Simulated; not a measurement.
Crystal: BaMn2P2.

```
Ba Mn P
1.0
    -2.01850    2.01850    6.53050
     2.01850   -2.01850    6.53050
     2.01850    2.01850   -6.53050
Ba Mn P
1 2 2
Direct
  0.00000 0.00000 0.00000
  0.25000 0.75000 0.50000
  0.75000 0.25000 0.50000
  0.64300 0.64300 0.00000
  0.35700 0.35700 0.00000
```

```yaml
Program: an electronic-structure code
Task: relaxation of cell and atoms
Functional: revPBE
Potentials_or_basis: built-in PAW
Cutoff: "420 eV (not typed: the program's choice for these potentials)"
k_mesh: 9 × 9 × 9
Occupations: fermi-dirac, width 0.05 eV
Spin: collinear spin, ferromagnetic start
Starting_moments: "[0.0, 4.0, 4.0, 0.0, 0.0] μB"
```

At the start: volume 21.29 Å³/atom.

Problem. How do energy, volume and symmetry change on relaxing?

Solution. It ends after 7 steps and the volume is 18.93 Å³/atom (-11.1 %); space group I4/mmm (No. 139, to 0.05 Å); moment 3.03 μB per cell.

The path:
```csv
step,energy change (eV),largest force (eV/Å),volume (Å³)
1,0.0000,1.1596,106.43
2,-0.3405,0.8107,103.08
3,-0.5576,0.7751,95.97
4,-0.6111,0.2450,94.38
5,-0.6242,0.0552,94.79
6,-0.6247,0.0088,94.65
7,-0.6229,0.0090,94.65
```

Final structure:
```cif
data_structure
_symmetry_space_group_name_H-M 'P 1'
_symmetry_Int_Tables_number 1
_cell_length_a 7.0272
_cell_length_b 7.0272
_cell_length_c 7.0272
_cell_angle_alpha 148.461
_cell_angle_beta 148.461
_cell_angle_gamma 45.206
_cell_volume 94.65
loop_
_atom_site_label
_atom_site_type_symbol
_atom_site_fract_x
_atom_site_fract_y
_atom_site_fract_z
_atom_site_occupancy
Ba1 Ba 0.00000 0.00000 0.00000 1
Mn1 Mn 0.25000 0.75000 0.50000 1
Mn2 Mn 0.75000 0.25000 0.50000 1
P1 P 0.65228 0.65228 0.00000 1
P2 P 0.34772 0.34772 0.00000 1
```

Caveat: the plane-wave basis is chosen anew once the cell has moved, so the energies of steps on either side of that aren't comparable; the volume moved by -11 % from the deposited cell, more than functionals usually miss; only a ferromagnetic start was run, and an antiferromagnetic order may lie lower in energy; the PAW data sets come from PBE, with cores solved anew for the run's functional, which leaves a small shift of forces and pressure.

Time and hardware: the revPBE cell relaxation behind this (5 atoms in its input) took 4.4 min of wall time on 2 threads of Intel Xeon at 2.5 GHz (Skylake/Cascade Lake), with a peak memory of 0.73 GiB. Command: `dft run input.yaml --threads 2 --pin off --max-ram 5632MiB --backend cpu --events-out ev --progress --plain --runs-dir out`. The host was shared with other jobs. The program was a development build.
